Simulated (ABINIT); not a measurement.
TiTe:

```
Te Ti
1.0
     3.84200    0.00000    0.00000
    -1.92100    3.32727    0.00000
     0.00000    0.00000    6.40300
Te Ti
2 2
Cartesian
  1.9210 1.1091 4.8022
  0.0000 2.2182 1.6007
  0.0000 0.0000 3.2015
  0.0000 0.0000 0.0000
```

Base run:

| Quantity | Value |
| --- | --- |
| Program | ABINIT 10.8.3 (patched build) |
| Functional | LDA |
| Potentials or basis | PseudoDojo NC SR LDA v0.4 stringent |
| Cutoff | 1061 eV |
| k mesh | 6 × 6 × 3 |
| Occupations | fermi-dirac, width 0.05 eV |
| Spin | no spin polarisation |

Its results: band gap on the k mesh none (metal or under the smearing width); pressure -12.8 GPa.

The run is repeated on the same cell with these changes: functional from LDA to PBEsol; potentials or basis from PseudoDojo NC SR LDA v0.4 stringent to JTH PAW PBE v2.0; cutoff from 1061 eV to 354 eV; valence electrons from 72 to 36. What comes out?

Band gap on the k mesh none (metal or under the smearing width); pressure 4.0 GPa.

Caveats: the PAW data sets were made with another functional, which shifts forces and pressure a little (some runs).

Wall times with 4 atoms in the input: PBEsol single point, 12 s on 4 MPI ranks of Arm Neoverse V1; LDA single point, 56 s on 4 MPI ranks of Arm Neoverse V2. Launch command: `mpirun --bind-to none -np 4 abinit run.abi > log 2>&1`. The times give a sense of scale, and aren't a controlled comparison. The hosts were shared with other jobs, which can slow a run.
